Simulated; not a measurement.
All numbers below come from DFT r2SCAN, scalar-relativistic, plane waves, PAW.

Structure of LiPd:

```yaml
crystal:
  lattice:
    - [2.77266, 0.00000, 0.00000]
    - [-1.38633, 2.40120, 0.00000]
    - [0.00000, 0.00000, 4.12271]
  atoms:
    - { symbol: Li, position: [0.00000, 0.00000, 0.00000] }
    - { symbol: Pd, position: [0.33333, 0.66667, 0.50000] }
```

Cutoff 500 eV; k points 18×18×10 on the computed 2-atom cell (Γ-centred); Gaussian smearing, width 0.10 eV; no spin polarisation.

Levels along Γ–M–K–Γ–A–L–H–A | L–M | H–K, in eV from the Fermi level, sorted by energy at each point. Points in fractions of the primitive reciprocal vectors: Γ (0.000 0.000 0.000), M (0.500 0.000 0.000), K (0.333 0.333 0.000), A (0.000 0.000 0.500), L (0.500 0.000 0.500), H (0.333 0.333 0.500).
```csv
point,"k (1/Å, with 2π)",band 8,band 9,band 10,band 11,band 12,band 13
Γ,0.000,-2.64,-2.64,-1.18,-1.18,1.41,8.34
-,0.187,-2.72,-2.54,-1.49,-1.20,1.83,8.32
-,0.374,-2.88,-2.23,-2.10,-1.27,2.80,8.28
-,0.561,-2.86,-2.71,-1.76,-1.37,3.98,8.13
-,0.748,-3.22,-2.26,-1.48,-1.19,5.29,7.55
-,0.934,-3.33,-1.58,-1.15,-0.62,6.26,6.63
-,1.121,-3.09,-1.65,-0.20,0.15,4.75,7.85
M,1.308,-3.00,-1.67,-0.03,0.92,3.91,8.45
-,1.416,-2.99,-1.72,-0.30,1.19,3.93,8.54
-,1.524,-2.96,-1.86,-0.79,1.66,4.00,8.82
-,1.632,-2.91,-2.06,-1.29,2.13,4.11,8.84
-,1.740,-2.85,-2.31,-1.76,2.56,4.25,8.03
-,1.848,-2.80,-2.57,-2.19,2.95,4.34,7.33
-,1.956,-2.81,-2.76,-2.58,3.30,4.30,6.89
K,2.064,-2.92,-2.88,-2.73,3.52,4.16,6.75
-,2.280,-2.81,-2.62,-2.56,2.61,5.02,7.04
-,2.495,-3.08,-2.71,-2.19,1.24,6.64,7.50
-,2.711,-3.32,-3.08,-1.81,-0.12,6.30,7.89
-,2.927,-3.26,-2.90,-1.52,-1.25,4.63,8.14
-,3.143,-3.00,-2.28,-2.05,-1.32,3.15,8.27
-,3.359,-2.75,-2.50,-1.57,-1.21,1.96,8.32
Γ,3.575,-2.64,-2.64,-1.18,-1.18,1.41,8.34
-,3.683,-2.64,-2.64,-1.18,-1.18,1.24,8.57
-,3.792,-2.64,-2.64,-1.19,-1.19,0.78,9.20
-,3.901,-2.64,-2.64,-1.20,-1.20,0.17,10.12
-,4.010,-2.63,-2.63,-1.21,-1.21,-0.51,11.21
-,4.119,-2.63,-2.63,-1.22,-1.22,-1.18,12.37
-,4.228,-2.63,-2.63,-1.79,-1.23,-1.23,13.49
A,4.337,-2.63,-2.63,-2.14,-1.23,-1.23,14.09
-,4.523,-2.68,-2.52,-2.39,-1.26,-0.97,14.12
-,4.710,-2.83,-2.55,-2.22,-1.34,-0.49,13.94
-,4.897,-2.85,-2.30,-1.75,-1.45,0.04,12.77
-,5.084,-2.35,-1.76,-1.58,-1.18,0.58,11.13
-,5.271,-2.02,-1.69,-0.62,-0.45,1.09,9.69
-,5.458,-1.84,-1.76,-0.19,1.10,1.49,7.90
L,5.645,-1.79,-1.78,-0.03,1.65,1.97,6.80
-,5.753,-1.84,-1.78,-0.24,1.72,2.22,6.80
-,5.861,-2.00,-1.77,-0.69,1.90,2.79,6.83
-,5.969,-2.23,-1.76,-1.19,2.17,3.51,6.87
-,6.077,-2.49,-1.76,-1.66,2.50,4.29,6.95
-,6.184,-2.75,-2.12,-1.75,2.85,5.12,6.63
-,6.292,-2.98,-2.50,-1.75,3.13,5.95,6.23
H,6.400,-2.97,-2.73,-1.75,3.26,6.06,6.52
-,6.616,-2.79,-2.48,-1.72,2.80,4.52,6.71
-,6.832,-2.65,-2.35,-1.72,1.96,2.21,8.20
-,7.048,-3.14,-1.95,-1.91,0.27,1.12,10.12
-,7.263,-3.27,-2.21,-1.62,-1.15,0.36,12.34
-,7.479,-2.96,-2.49,-2.02,-1.40,-0.31,13.95
-,7.695,-2.67,-2.48,-2.46,-1.27,-0.90,14.12
A,7.911,-2.63,-2.63,-2.14,-1.23,-1.23,14.09
L,7.911,-1.79,-1.78,-0.03,1.65,1.97,6.80
-,8.020,-1.86,-1.78,-0.03,1.55,2.16,6.84
-,8.129,-2.08,-1.77,-0.03,1.40,2.54,6.98
-,8.238,-2.35,-1.74,-0.03,1.26,2.97,7.22
-,8.346,-2.60,-1.72,-0.03,1.13,3.36,7.57
-,8.455,-2.81,-1.69,-0.03,1.02,3.67,7.97
-,8.564,-2.95,-1.68,-0.03,0.95,3.85,8.31
M,8.673,-3.00,-1.67,-0.03,0.92,3.91,8.45
H,8.673,-2.97,-2.73,-1.75,3.26,6.06,6.52
-,8.782,-2.96,-2.73,-1.81,3.33,5.75,6.53
-,8.891,-2.94,-2.74,-1.98,3.50,5.19,6.56
-,9.000,-2.93,-2.76,-2.19,3.71,4.64,6.61
-,9.108,-2.91,-2.79,-2.40,3.91,4.17,6.66
-,9.217,-2.90,-2.82,-2.58,3.82,4.05,6.70
-,9.326,-2.89,-2.88,-2.69,3.60,4.13,6.74
K,9.435,-2.92,-2.88,-2.73,3.52,4.16,6.75
```

Cost: 1 run of about 0.85 core-minutes, on Intel Xeon Platinum 8488C (Sapphire Rapids) (shared hosts).